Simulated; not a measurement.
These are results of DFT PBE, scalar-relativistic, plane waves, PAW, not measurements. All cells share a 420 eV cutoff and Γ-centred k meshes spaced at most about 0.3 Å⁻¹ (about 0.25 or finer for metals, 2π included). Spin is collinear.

These are static total energies at zero pressure.

Compare these two cells of MnSe, each relaxed at this level.

A. (parallel moments up to 3.2 μB, with smaller opposite ones on Se)

```xyz
2
Lattice="3.1597 0.0000 0.0000 0.0000 3.1597 0.0000 0.0000 0.0000 3.1597" Properties=species:S:1:pos:R:3 pbc="T T T"
Mn    0.0000    0.0000    0.0000
Se    1.5799    1.5799    1.5799
```

B. (opposed moments near 4.1 μB on the magnetic atoms; signs in the order of the file + − 0 0)

```xyz
4
Lattice="4.1720 0.0000 0.0000 -2.0860 3.6131 0.0000 0.0000 0.0000 6.6430" Properties=species:S:1:pos:R:3 pbc="T T T"
Mn    0.0000    0.0000    3.3305
Mn    2.0860    1.2044    0.0090
Se    0.0000    0.0000    5.8103
Se    2.0860    1.2044    2.4888
```

Question: Which would you expect to be lower, and how large is the difference?

Answer: B is lower, by 0.45 eV/atom. A has the caesium chloride type, space group Pm-3m (No. 221), 15.8 Å³/atom and no gap on its mesh; B has the wurtzite type, space group P6_3mc (No. 186), 25.0 Å³/atom and a gap of 0.88 eV. Counting Se atoms around Mn (those within 1.25 times the shortest such distance or 1.15 times the sum of covalent radii), A has Mn 8 and B has Mn 4. Their magnetic states differ too, which can make part of the margin. The lower one is the more open, so pressure narrows the difference. In A, Mn has 8 Se at 2.74 Å and 6 Mn at 3.16 Å; Se is surrounded by 8 Mn at 2.74 Å and 6 Se at 3.16 Å. In B, Mn is surrounded by 4 Se at 2.48–2.55 Å; around Se lie 4 Mn at 2.48–2.55 Å. Origin: A, invented; B, reached from a Materials Project cell.

Kohn–Sham gaps at this level usually fall short of measured ones. No Hubbard U is applied to the 3d shell of Mn. The magnetic state reached may not be the lowest. Cells relaxed within their symmetry can be saddle points. Some candidate types were left out of the draw beforehand, so a known form may be missing.
